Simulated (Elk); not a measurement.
# TaN (Fm-3m) in Elk: further runs

One crystal, TaN, is run at these levels: BP86, LDA, OLYP; tasks: band structure, bands dos, density of states.

Everything below comes from runs of Elk 11.2.3 (patched build). Logs are shortened: lines on timing, memory, paths and dates and some standing lists are left out, and cuts for length are marked.

## 1. The structure

Symmetry: Fm-3m, No. 225, cubic system. Conventional cell: a = 4.423 Å, b = 4.423 Å, c = 4.423 Å, α = 90.00°, β = 90.00°, γ = 90.00°. Ta (site symmetry m-3m) is surrounded by 6 N at 2.21 Å. N (site symmetry m-3m) has 6 Ta at 2.21 Å as nearest neighbours.

The cell comes from a database or a generator and needn't be the stable form of this composition.

## 2. Band structure, BP86

File elk.in:

```
tasks
  0
  21

xctype
  100 106 132

rgkmax
  10.0

gmaxvr
  20.0

lmaxapw
  10

lmaxo
  8

nrmtscf
  1.5

nxlo
  2

lorbcnd
  .true.

nempty
  8

epspot
  1e-06

epsengy
  1e-05

maxscl
  120

stype
  3

swidth
  0.000367493

isgkmax
  -2

solscf
  100

tforce
  .true.

plot1d
  10 80
  0.0 0.0 0.0
  0.5 0.0 0.5
  0.5 0.25 0.75
  0.375 0.375 0.75
  0.0 0.0 0.0
  0.5 0.5 0.5
  0.625 0.25 0.625
  0.5 0.25 0.75
  0.5 0.5 0.5
  0.375 0.375 0.75

sppath
  './'

avec
  0.00000000000 4.17879484309 4.17879484309
  4.17879484309 0.00000000000 4.17879484309
  4.17879484309 4.17879484309 0.00000000000

atoms
  2
  'Ta.in'
  1
  0.5000000000 0.5000000000 0.5000000000   0.000 0.000 0.000
  'N.in'
  1
  0.0000000000 0.0000000000 0.0000000000   0.000 0.000 0.000

ngridk
  8 8 8
```

File Ta.in:

```
 'Ta'                                       : spsymb
 'tantalum'                                 : spname
  -73.0000                                  : spzn
   329847.8435                              : spmass
  0.234082E-06    2.4300    44.8877    700    : rminsp, rmt, rmaxsp, nrmt
  21                                        : nstsp
   1   0   1   2.00000  T                   : nsp, lsp, ksp, occsp, spcore
   2   0   1   2.00000  T
   2   1   1   2.00000  T
   2   1   2   4.00000  T
   3   0   1   2.00000  T
   3   1   1   2.00000  T
   3   1   2   4.00000  T
   3   2   2   4.00000  T
   3   2   3   6.00000  T
   4   0   1   2.00000  T
   4   1   1   2.00000  T
   4   1   2   4.00000  T
   4   2   2   4.00000  T
   4   2   3   6.00000  T
   4   3   3   6.00000  F
   4   3   4   8.00000  F
   5   0   1   2.00000  F
   5   1   1   2.00000  F
   5   1   2   4.00000  F
   5   2   2   3.00000  F
   6   0   1   2.00000  F
   1                                        : apword
    0.1500   0  F                           : apwe0, apwdm, apwve
   0                                        : nlx
   7                                        : nlorb
   0   2                                    : lorbl, lorbord
    0.1500   0  F                           : lorbe0, lorbdm, lorbve
    0.1500   1  F
   1   2                                    : lorbl, lorbord
    0.1500   0  F                           : lorbe0, lorbdm, lorbve
    0.1500   1  F
   2   2                                    : lorbl, lorbord
    0.1500   0  F                           : lorbe0, lorbdm, lorbve
    0.1500   1  F
   3   2                                    : lorbl, lorbord
    0.1500   0  F                           : lorbe0, lorbdm, lorbve
    0.1500   1  F
   3   2                                    : lorbl, lorbord
    0.1500   0  F                           : lorbe0, lorbdm, lorbve
   -0.8655   0  T
   0   2                                    : lorbl, lorbord
    0.1500   0  F                           : lorbe0, lorbdm, lorbve
   -2.6690   0  T
   1   2                                    : lorbl, lorbord
    0.1500   0  F                           : lorbe0, lorbdm, lorbve
   -1.3498   0  T
```

File N.in:

```
 'N'                                        : spsymb
 'nitrogen'                                 : spname
  -7.00000                                  : spzn
   25532.65216                              : spmass
  0.755929E-06    1.5600    34.9411    300    : rminsp, rmt, rmaxsp, nrmt
   4                                        : nstsp
   1   0   1   2.00000  T                   : nsp, lsp, ksp, occsp, spcore
   2   0   1   2.00000  F
   2   1   1   1.00000  F
   2   1   2   2.00000  F
   1                                        : apword
    0.1500   0  F                           : apwe0, apwdm, apwve
   0                                        : nlx
   3                                        : nlorb
   0   2                                    : lorbl, lorbord
    0.1500   0  F                           : lorbe0, lorbdm, lorbve
    0.1500   1  F
   1   2                                    : lorbl, lorbord
    0.1500   0  F                           : lorbe0, lorbdm, lorbve
    0.1500   1  F
   0   2                                    : lorbl, lorbord
    0.1500   0  F                           : lorbe0, lorbdm, lorbve
   -0.6770   0  T
```

Potentials or basis: APW+lo converged.

The run is started by

```
OMP_NUM_THREADS=4 elk
```

INFO.OUT:

```text
┌─────────────────────────┐
│ Elk code version 11.2.3 │
└─────────────────────────┘

All units are atomic (Hartree, Bohr, etc.)

┌─────────────────────────────────────────────────┐
│ Ground-state run starting from atomic densities │
└─────────────────────────────────────────────────┘

Lattice vectors :
   0.000000000       4.178794843       4.178794843
   4.178794843       0.000000000       4.178794843
   4.178794843       4.178794843       0.000000000

Reciprocal lattice vectors :
 -0.7517939434      0.7517939434      0.7517939434
  0.7517939434     -0.7517939434      0.7517939434
  0.7517939434      0.7517939434     -0.7517939434

Unit cell volume      :    145.9429585
Brillouin zone volume :    1.699638105

Muffin-tin inner radius fraction :   0.1000000000E-01

Nuclei treated as point charges

Species : 1 (Ta)
 parameters loaded from : Ta.in
 name : tantalum
 nuclear charge    :   -73.00000000
 electronic charge :    73.00000000
 atomic mass :    329847.8435
 muffin-tin radius :    2.430000000
 number of radial points in muffin-tin :   1049
 inner part over the whole radius :   0.9909011364E-02
 number on inner part of muffin-tin    :    757
 approximate nuclear radius :   0.1005189763E-03
 number of mesh points to nuclear radius :    410
 atomic positions (lattice), magnetic fields (Cartesian) :
  1 :   0.00000000  0.00000000  0.00000000    0.00000000  0.00000000  0.00000000

Species : 2 (N)
 parameters loaded from : N.in
 name : nitrogen
 nuclear charge    :   -7.000000000
 electronic charge :    7.000000000
 atomic mass :    25532.65216
 muffin-tin radius :    1.560000000
 number of radial points in muffin-tin :    449
 inner part over the whole radius :   0.9685757836E-02
 number on inner part of muffin-tin    :    310
 approximate nuclear radius :   0.4939692610E-04
 number of mesh points to nuclear radius :    138
 atomic positions (lattice), magnetic fields (Cartesian) :
  1 :   0.50000000  0.50000000  0.50000000    0.00000000  0.00000000  0.00000000

Total number of atoms per unit cell :    2
Total muffin-tin volume :    76.00695125
 ratio of muffin-tin to unit cell volume :   0.5207990301

Spin treatment :
 spin-unpolarised

Number of Bravais lattice symmetries :   48
Number of crystal symmetries         :   48
Crystal has inversion symmetry
Real symmetric eigensolver will be used

[... 88 lines left out ...]
 core                        :    48.00000000
 valence                     :    32.00000000
 interstitial                :    3.253026903
 muffin-tins (core leakage)
  species : 1 (Ta)
   atom 1                    :    70.21922523     (  0.2086834115E-05)
  species : 2 (N)
   atom 1                    :    6.527747870     (  0.1412746526E-05)
 total in muffin-tins        :    76.74697310
 total calculated charge     :    79.99959363
 total charge                :    80.00000000
 error                       :   0.4063745424E-03

┌─────────────────┐
│ Loop number : 2 │
└─────────────────┘

Energies :
 Fermi                       :     0.39840577086810
 sum of occupied eigenvalues :     -8930.7457137818
 electron kinetic            :      14849.154238523
 core electron kinetic       :      14243.058524120
 Coulomb                     :     -29405.623368763
 Coulomb potential           :     -23378.976148712
 nuclear-nuclear             :     -1541.7779652319
 electron-nuclear            :     -32376.836521298
 Madelung                    :     -17716.135294407
 xc potential                :     -400.92380359300
 exchange                    :     -303.68579102268
 correlation                 :     -5.2719454617950
 electron entropic           :    -0.15682276570387E-04
 total energy                :     -14865.426882406
[... 9 lines left out ...]
Charges :
 core                        :    48.00000000
 valence                     :    32.00000000
 interstitial                :    3.256913705
 muffin-tins (core leakage)
  species : 1 (Ta)
   atom 1                    :    70.23472416     (  0.2082155021E-05)
  species : 2 (N)
   atom 1                    :    6.508362130     (  0.1416325753E-05)
 total in muffin-tins        :    76.74308629
 total calculated charge     :    79.99959725
 total charge                :    80.00000000
 error                       :   0.4027532780E-03

RMS change in Kohn-Sham potential (target) :    38.54057317     (  0.1000000000E-05)
Absolute change in total energy (target)   :    4.031076157     (  0.1000000000E-04)

[... 19 loops left out; their totals and residuals stand in TOTENERGY.OUT and RMSDVS.OUT ...]

┌──────────────────┐
│ Loop number : 22 │
└──────────────────┘

Energies :
 Fermi                       :     0.62506923165312
 sum of occupied eigenvalues :     -8915.4072797541
 electron kinetic            :      14856.631282323
 core electron kinetic       :      14245.092267298
 Coulomb                     :     -29408.195101148
 Coulomb potential           :     -23367.995397248
 nuclear-nuclear             :     -1541.7779652319
 electron-nuclear            :     -32392.231610015
 Madelung                    :     -17724.197402524
 xc potential                :     -404.04316482971
 exchange                    :     -303.70381936371
 correlation                 :     -5.2854080203911
 electron entropic           :    -0.22312424654603E-04
 total energy                :     -14860.553068521
[... 9 lines left out ...]
Charges :
 core                        :    48.00000000
 valence                     :    32.00000000
 interstitial                :    3.315848118
 muffin-tins (core leakage)
  species : 1 (Ta)
   atom 1                    :    70.78109729     (  0.1982067253E-05)
  species : 2 (N)
   atom 1                    :    5.903054590     (  0.1486883340E-05)
 total in muffin-tins        :    76.68415188
 total calculated charge     :    79.99969868
 total charge                :    80.00000000
 error                       :   0.3013220301E-03

RMS change in Kohn-Sham potential (target) :   0.7232165941E-06 (  0.1000000000E-05)
Absolute change in total energy (target)   :   0.1620946932E-05 (  0.1000000000E-04)

Convergence targets achieved

┌──────────────────┐
│ Loop number : 23 │
└──────────────────┘

Energies :
 Fermi                       :     0.62506923984891
 sum of occupied eigenvalues :     -8915.4072790924
 electron kinetic            :      14856.631283288
 core electron kinetic       :      14245.092267890
 Coulomb                     :     -29408.195100987
 Coulomb potential           :     -23367.995397132
 nuclear-nuclear             :     -1541.7779652319
 electron-nuclear            :     -32392.231609773
 Madelung                    :     -17724.197402421
 xc potential                :     -404.04316524872
 exchange                    :     -303.70381936253
 correlation                 :     -5.2854080202889
 electron entropic           :    -0.22312423949242E-04
 total energy                :     -14860.553067394
[... 9 lines left out ...]
Charges :
 core                        :    48.00000000
 valence                     :    32.00000000
 interstitial                :    3.315848114
 muffin-tins (core leakage)
  species : 1 (Ta)
   atom 1                    :    70.78109729     (  0.1982065662E-05)
  species : 2 (N)
   atom 1                    :    5.903054595     (  0.1486883664E-05)
 total in muffin-tins        :    76.68415189
 total calculated charge     :    79.99969868
 total charge                :    80.00000000
 error                       :   0.3013220355E-03

┌──────────────────────────────┐
│ Self-consistent loop stopped │
└──────────────────────────────┘

Wrote STATE.OUT

Warning : forces can be off the total's slope at a low rgkmax or by a GGA

Forces :
 species :    1 (Ta)
  atom :    1
   Hellmann-Feynman          :     0.00000000   -0.00000000   -0.00000000
   IBS                       :    -0.00000000    0.00000000    0.00000000
   total force               :     0.00000000   -0.00000000   -0.00000000
   total magnitude           :     0.00000000
 species :    2 (N)
  atom :    1
   Hellmann-Feynman          :    -0.00000000    0.00000000    0.00000000
   IBS                       :     0.00000000    0.00000000    0.00000000
   total force               :    -0.00000000    0.00000000    0.00000000
   total magnitude           :     0.00000000
```

It took 17 s on 4 threads of Intel Xeon 6975P-C (Granite Rapids), shared host; peak memory 0.24 GiB.

These settings aren't checked as converged (typed here: isgkmax = -2; solscf = 100): the numbers below hold their error.

What came out:

| Quantity | Value |
| --- | --- |
| Free energy | -404376.2493 eV |
| Band gap along the path | none (metal or under the smearing width) |

Caveat: spin-orbit coupling is left out, which moves the levels of the heavy elements.

[end of part 1 of 2]
